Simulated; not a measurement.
Al2O3: energy along a strain

Al2O3, P-6m2, a = 2.884 Å, c = 9.337 Å (as given, not relaxed at this level: -1.7 GPa, forces to 0.11 eV/Å). This isn't the usual stable structure of the compound. The program: PBE+D3(BJ), PAW, 420 eV, Γ-centred 12×12×4 mesh on 5 atoms, Gaussian smearing 0.05 eV; no spin polarisation. Cell vectors (Å): 2.884 0.000 0.000; -1.442 2.498 0.000; 0.000 0.000 9.337. The cell is strained by x per cent times the pattern (0 0 0 1 0 0) in the order xx yy zz yz xz xy (engineering shears), with fractional coordinates held. y is the free energy over the start, V0 = 13.454 Å³/atom. Symmetry makes y even in x.

```tsv
x (%)	y (meV/atom)
-6.00	?
-3.00	2.00
0.00	0.00
0.75	0.13
1.50	0.49
2.25	1.11
3.75	3.12
4.50	4.49
5.25	6.13
```

Question: Fit y = c2 x² + c4 x⁴ to the other rows, get the stiffness along the pattern, and predict the missing energy.

Answer: Least squares on the rows shown. y = 0.2208 x² + 5.643×10⁻⁵ x⁴. The clamped-ion stiffness p·C·p = 2 × 2.208 eV × 160.2 / 13.454 Å³ = 53 GPa, which is C44 in these axes (second derivative at the start, which stands under stress). At x = -6.00 the fit asked for gives 8.02 meV/atom. The run gave 8.01 meV/atom, so the fit is 0.01 meV/atom too high, within twice the rms miss on the fitted rows (0.006 meV/atom).

Cost: 9 runs of about 4.6 core-minutes in all, on Intel Xeon Processor @ 2.50GHz (Skylake/Cascade Lake) (shared hosts).